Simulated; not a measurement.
## Property card for BAsO4

All numbers below come from DFT r2SCAN, scalar-relativistic, plane waves, PAW.

Settings: cutoff 500 eV, Γ-centred mesh 8×8×8 on the computed 6-atom cell, Gaussian smearing of 0.02 eV; no spin polarisation.

The structure is relaxed at this level of theory with its symmetry kept. Whether it is the stable form of this composition wasn't checked.

```
B As O
1.0
    -2.24280    2.24280    3.40677
     2.24280   -2.24280    3.40677
     2.24280    2.24280   -3.40677
B As O
1 1 4
Direct
  0.75000 0.25000 0.50000
  0.00000 0.00000 0.00000
  0.40798 0.29039 0.43336
  0.70961 0.14297 0.11758
  0.85703 0.97461 0.56664
  0.02539 0.59202 0.88242
```

```
Space group                                                                                                                                 : I-4 (No. 82)
Volume per atom                                                                                                                             : 11.42 Å³
Formation energy from the elements' standard states (uncorrected)                                                                           : -1.824 eV/atom
Generalised Kohn–Sham band gap                                                                                                              : 5.52 eV, indirect from N to Γ
Löwdin character of the top 1 eV of the valence band                                                                                        : O 2p 97 %
Löwdin character of the lowest 1 eV of the conduction band                                                                                  : As 4s 38 %, O 2p 34 %, O 2s 13 %
Electron masses at the edge by Cartesian direction of the standard setting (m_e; degenerate bands sorted by energy; no spin-orbit coupling) : x: 0.67; y: 0.67; z: 0.59
Hole masses at the edge by Cartesian direction of the standard setting (m_e; degenerate bands sorted by energy; no spin-orbit coupling)     : x: 1.8; y: 3.3; z: 1.7
Bulk modulus                                                                                                                                : 56 GPa
Its pressure derivative                                                                                                                     : 3.0
Electronic dielectric constant xx, yy, zz of the standard setting (independent particles)                                                   : 3.0, 3.0, 2.9
Bader charges (e)                                                                                                                           : B (1 in the cell) 2.45, As (1 in the cell) 2.92, O (4 in the cell) -1.34
```

Timing: 10 of the runs behind this (inputs of 2 to 12 atoms) took 1.6 s to 7.1 min of wall time each (median 2.8 min), on 1 to 8 threads of Arm Neoverse V1 or Intel Xeon Platinum 8259CL (Skylake/Cascade Lake), where recorded. Of these: r2SCAN cell relaxation, 2.4 min on one thread; r2SCAN fixed-volume relaxation (4 runs), 2.7 to 3.4 min each on one thread; r2SCAN single point, 3.6 min on one thread. Launch command of the longest: `dft run input.yaml --threads 1 --pin off --max-ram 2560MiB --backend cpu --events-out ev --progress --plain --runs-dir out`. Each time covers all that its run computed. Some hosts were shared, so the times are rough. The program was a development build.
